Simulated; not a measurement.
**Epitaxial strain in Cs2Se: moduli and critical thickness**

Level of theory: DFT PBEsol, scalar-relativistic, plane waves, PAW. (420 eV cutoff, 6×6×2 k-mesh, Gaussian smearing of 0.02 eV, no spin polarisation)

The relaxed crystal:

```
CELL_PARAMETERS angstrom
5.86191 0.00000 0.00000
-2.93096 5.07657 0.00000
0.00000 0.00000 14.35325
ATOMIC_POSITIONS crystal
Cs 0.33333 0.66667 0.41664
Cs 0.33333 0.66667 0.91670
Cs 0.00000 0.00000 0.74997
Cs 0.00000 0.00000 0.25003
Cs 0.66667 0.33333 0.08330
Cs 0.66667 0.33333 0.58336
Se 0.00000 0.00000 0.00000
Se 0.66667 0.33333 0.33333
Se 0.33333 0.66667 0.66667
```

The a-b plane is strained alike in both directions, as on a substrate, while c and the atoms relax within the symmetry that the strain leaves. Stress is positive in compression; energies are free energies at the smearing used, per atom.

```csv
strain (%),c (Å),σ in plane (GPa),ΔE (meV/atom)
-1.5,14.5910,0.29,1.27
+0.0,14.3532,0.00,0.00
+1.5,14.1410,-0.29,1.25
```

**Question.** Get the biaxial modulus twice, from the stresses and from the energies of the innermost pair.

**Answer.** From stress: M = −Δσ/Δε = (0.29 − (-0.29)) / 0.030 = 19 GPa. Two in-plane directions each store σε/2, so the energy density is Mε²: M = (mean ΔE)/(V ε²) = 1.26 meV / (47.459 Å³ × 0.015²) × 0.16022 GPa Å³/meV = 19 GPa. The two agree.

**Question.** How does c respond, and up to what thickness can a film with 1 % or 2 % misfit stay coherent on a thick substrate?

**Answer.** c answers with ε_c = −1.04 ε. In an isotropic solid that ratio is 2ν/(1 − ν), so ν = r/(2 + r) = 0.34. A film of thickness h stores Mε²h per area, 1.9 mJ/m² per nm at 1 %. The Matthews–Blakeslee balance for pure edge misfit dislocations, h = b/(8πf(1 + ν)) × (ln(h/b) + 1), with b taken as the in-plane vector a = 5.86 Å, solved by iteration, gives 5.7 nm at f = 1 % and 1.9 nm at 2 %. This is an isotropic estimate in which the moduli cancel; the real Burgers vector, glide system, anisotropy and slow kinetics can shift it by a factor of a few, mostly upward.

Cost: 4 of the runs behind this (inputs of 9 atoms) took 39 s to 4.7 min of wall time each, on one thread (processor not recorded). For example: PBEsol single point, 39 s; PBEsol cell relaxation (2 runs), 3.2 to 3.3 min each. The times give a sense of scale, and aren't a controlled comparison. The program was a development build.
